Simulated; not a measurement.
## What is wrong with this input? (MnPt3)

Intended: MnPt3, r2SCAN, plane waves and PAW. The input:

```yaml
crystal:
  lattice:
    - [3.897, 0.0, 0.0]
    - [0.0, 3.897, 0.0]
    - [0.0, 0.0, 3.897]
  atoms:
    - { symbol: Mn, position: [0.0, 0.0, 0.0], spin: 4.44 }
    - { symbol: Pt, position: [0.0, 0.5, 0.5], spin: 0.21 }
    - { symbol: Pt, position: [0.5, 0.0, 0.5], spin: 0.21 }
    - { symbol: Pt, position: [0.5, 0.5, 0.0], spin: 0.21 }
basis:
  ecutwfc: 500
kpoints:
  mp_grid: { grid: [12, 12, 12] }
hamiltonian:
  xc: r2scan
scf:
  occupations: { method: gaussian, width: 0.1 }
  max_iter: 2
output:
  forces: true
  stress: true
  eigenvalues: true
  populations: true
magnetization:
  spin_polarized: true
```

Command:

```bash
dft run input.yaml --threads 1 --pin off --max-ram 2560MiB --backend cpu --events-out ev --progress --plain --runs-dir out
```

The program printed (HF is the Harris–Foulkes energy, dr2 the density residual in eV):

```text
Pseudopotential: Mn, paw, valence charge 15, recommended cutoff 500 eV (meta_gga)
Pseudopotential: Pt, paw, valence charge 18, recommended cutoff 500 eV (meta_gga)
Crystal: 4 atoms, lattice volume = 59.182 Å³
Basis set: ecut = 500 eV, 1503 PW (Γ), exchange–correlation on 120×120×120 points (64 copies of the dense FFT grid, shifted against one another)
Bands: 45, of which v1, the nominal top of the filled ones, is band 35 counted from 1 (34 counted from 0)
Symmetry: 48 space group operations
Space group: Pm-3m (ITA 221), of the structure as read, at distance tolerance 3.9e-5 Å
k-points: 84 of 1728
PAW frozen core: Mn, regenerated for the run's functional (the file was generated under x = pbe(κ = 0.804, μ = 0.2195), c = pbe(β = 0.0667))
PAW frozen core: Pt, regenerated for the run's functional (the file was generated under x = pbe(κ = 0.804, μ = 0.2195), c = pbe(β = 0.0667))
Initial density: superposition of atomic densities
Starting moments: Σ|m| = 5.07 μB on 4 of 4 sites
SCF iter   1: HF=-41519.203288 eV  Δρ=8.03e-2 (↑8.03e-2 ↓7.85e-2) dr2=1.89e1  dr2_τ=1.44e-1  dr2_m=6.03e-2  M=4.507 μB ∫|m|=4.636 μB
spin=Collinear: Kerker preconditioning applied to the charge; magnetization (m = ρ↑ − ρ↓) channel mixes plain (no charge-response kernel on spin).
SCF iter   2: HF=-41516.752609 eV  Δρ=3.91e-2 (↑3.56e-2 ↓3.91e-2) dr2=5.07e0  dr2_τ=5.90e-2  dr2_m=5.64e-3  M=4.453 μB ∫|m|=4.741 μB  κ⁻¹=1.0e0(r=1)
Error: did not converge after 2 iterations: dr2 = 5.07e0 (threshold 1.00e-7), under the density mixer `broyden`, which `scf.mixing.algorithm: auto` chose by the deck's other keys (type `scf.mixing.algorithm: broyden` to keep it); raise `scf.max_iter`, which need not help a stalled SCF …
```

Task: Name the fault and the cure.

Result: The fault is too few SCF iterations allowed. The limit came before the density residual met its threshold. The cure is a higher or no limit.

The change to the input (which also takes the starting moments of the reference run):

```diff
 crystal:
   atoms:
-    - { symbol: Mn, position: [0.0, 0.0, 0.0], spin: 4.44 }
-    - { symbol: Pt, position: [0.0, 0.5, 0.5], spin: 0.21 }
-    - { symbol: Pt, position: [0.5, 0.0, 0.5], spin: 0.21 }
-    - { symbol: Pt, position: [0.5, 0.5, 0.0], spin: 0.21 }
+    - { symbol: Mn, position: [0.0, 0.0, 0.0], spin: 4.45 }
+    - { symbol: Pt, position: [0.0, 0.5, 0.5], spin: 0.27 }
+    - { symbol: Pt, position: [0.5, 0.0, 0.5], spin: 0.27 }
+    - { symbol: Pt, position: [0.5, 0.5, 0.0], spin: 0.27 }
 scf:
-  max_iter: 2
```

With the mended input the run converges and gives a pressure of 2.13 GPa, no gap.

The mended run took 39 s on 1 thread of AMD EPYC 9R45 96-Core Processor (Zen 5), with other jobs on the host, peak memory 0.82 GiB.